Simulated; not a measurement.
**LiAl2H6ClO6: field gradients at two levels of theory**

Cell: a computed structure from the Materials Project (it need not be an observed phase), taken as it stands.

Space group P6_3/mcm (No. 193); a = 5.1598, c = 14.2846 Å, γ = 120.00°.

```
site  Wyckoff  site symmetry       x       y       z
  Li       2b           -3.m  0.0000  0.0000  0.0000
  Al       4d            3.2  0.3333  0.6667  0.0000
   H      12k            ..m  0.0000  0.6887  0.3667
  Cl       2a           -62m  0.0000  0.0000  0.7500
   O      12k            ..m  0.0000  0.6321  0.4322
```

One atom of each set is listed.

First run. Method: Kohn–Sham DFT, PBE, plane waves and PAW, scalar-relativistic, 420 eV cutoff, Γ-centred 6×6×2 k-points, Fermi–Dirac smearing 0.02 eV.

```
site  V_zz (10²¹ V/m²)     η
  Li              0.10  0.00
  Al              0.26  0.00
   H              3.76  0.05
  Cl              0.57  0.00
   O             11.71  0.53
```

Second run. The same atoms and settings, except that the functional is r2SCAN and the cutoff is 500 eV.

Problem. Given the first result, estimate the second.

Solution. 

```tsv
site	V_zz	η	change of V_zz
Li	0.093	0.00	-0.01
Al	0.27	0.00	+0.01
H	3.67	0.05	-0.09
Cl	0.008	0.00	-0.57
O	12.00	0.51	+0.29
```

The largest change of V_zz is on Cl, from 0.57 to 0.008. In per cent, |V_zz| changes by -2 on H, -99 on Cl, +3 on O (all sites that start above 0.5).

For the first run: The largest force is 0.3 eV/Å, so the atoms aren't at the calculated equilibrium and relaxing them would move these values. With these PAW files V_zz is typically within 2 to 3 % of all-electron values, but misses above 10 % occur on Li.
For the second run: The largest force is 0.6 eV/Å, so the atoms aren't at the calculated equilibrium and relaxing them would move these values. With these PAW files V_zz is typically within 2 to 3 % of all-electron values, but misses above 10 % occur on Al, Li.

Time and hardware: of two timed runs behind this (inputs of 32 atoms), the shorter needed 32 s of wall time and the longer 65 s, on one thread of Arm Neoverse V2. Launch command: `dft run input.yaml --threads 1 --pin off --max-ram 2560MiB --backend cpu --events-out ev --progress --plain --runs-dir out`. The hosts were shared with other jobs. The program was a development build.
